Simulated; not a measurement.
## CsAu: the effect of functional

CsAu:

```
Au Cs
1.0
     4.28620    0.00000    0.00000
     0.00000    4.28620    0.00000
     0.00000    0.00000    4.28620
Au Cs
1 1
Cartesian
  0.0000 0.0000 0.0000
  2.1431 2.1431 2.1431
```

The cell isn't the ideal one: volume scaled by 1.02.

Alike in all runs:

* Program: an electronic-structure code
* Task: single point
* Potentials or basis: built-in PAW
* k mesh: 6 × 6 × 6
* Occupations: fermi-dirac, width 0.05 eV
* Spin: no spin polarisation

Q: One run gave: gap on the mesh 0.92 eV; pressure -1.0 GPa. Which functional did it use?
A. LDA
B. PBEsol
C. r2SCAN

A: B.

```csv
functional,cutoff,gap on the mesh (eV),pressure (GPa)
LDA,420 eV (not typed: the program's choice for these potentials),0.91,-2.3
PBEsol,420 eV (not typed: the program's choice for these potentials),0.92,-1.0
r2SCAN,500 eV (not typed: the program's choice for these potentials),1.33,-0.1
```

Caveats: spin-orbit coupling is left out, which moves the levels of the heavy elements; the PAW data sets come from PBE, with cores solved anew for the run's functional, which leaves a small shift of forces and pressure.

A k mesh can miss the band edges.

Runs at the PBE level aren't shown here.

Wall-clock times with 2 atoms in the input: LDA single point, 1 s; PBEsol single point, 1.4 s; r2SCAN single point, 3 s. They ran on 2 threads of Arm Neoverse V1. Each time covers all that its run computed. The hosts were shared, so the times are rough. The program was a development build.
